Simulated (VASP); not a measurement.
# BiBrO: single point with PBEsol

BiBrO:

```
Bi Br O
1.0
     3.91600    0.00000    0.00000
     0.00000    3.91600    0.00000
     0.00000    0.00000    8.07700
Bi Br O
2 2 2
Direct
  0.49895 0.99835 0.83958
  0.00931 0.50260 0.14946
  0.51307 0.99770 0.34601
  0.00121 0.49586 0.65251
  0.50133 0.50282 0.99471
  0.01812 0.00391 0.99955
```

The cell isn't the ideal one: atoms moved at random, drawn with an rms of 0.05 Å.

```yaml
Program: VASP 6.6.1
Task: single point
Functional: PBEsol
Potentials_or_basis: VASP PAW PBE potentials, release 64 (Bi_d, Br, O)
Cutoff: 520 eV
k_mesh: 7 × 7 × 4
Occupations: fermi-dirac, width 0.05 eV
Spin: no spin polarisation
Ladder: free
Further_INCAR_settings: ALGO = Normal; EDIFF = 1e-07; NBANDS = 37
```

```yaml
Pressure: 0.0 GPa
Largest_force: 0.505 eV/Å
Band_gap_on_the_k_mesh: 2.07 eV, indirect (least direct gap 2.28 eV)
```

Forces in eV/Å, atoms in the order of the input:
```
Bi   0.120  0.061  0.097
Bi  -0.046  0.008  0.284
Br  -0.065  0.028 -0.152
Br   0.098  0.046  0.052
O    0.306 -0.055 -0.003
O   -0.413 -0.089 -0.277
```

Stress tensor (GPa, compression positive):
```
-0.24 -0.01 -0.73
-0.01  0.20 -0.14
-0.73 -0.14  0.09
```

Levels at points of the mesh, in eV from the valence-band top:
```
           k point  band 25  band 26  band 27  band 28  band 29  band 30  band 31  band 32
(0.00, 0.00, 0.00)    -1.14    -0.82    -0.78    -0.71     2.28     3.20     4.85     4.95
(0.00, 0.00, 0.50)    -0.96    -0.52    -0.52    -0.21     2.07     2.43     4.67     4.77
```

It took 2.4 min on 2 MPI ranks on Intel(R) Xeon(R) 6975P-C (Granite Rapids), with other jobs on the host, peak memory 0.47 GiB a rank.

Caveat: the PAW data sets were made with another functional, which shifts forces and pressure a little; spin-orbit coupling is left out, which as a rule narrows the gap of such compounds by several tenths of an eV; an odd mesh through Γ misses points on the zone boundary, where band edges often lie.
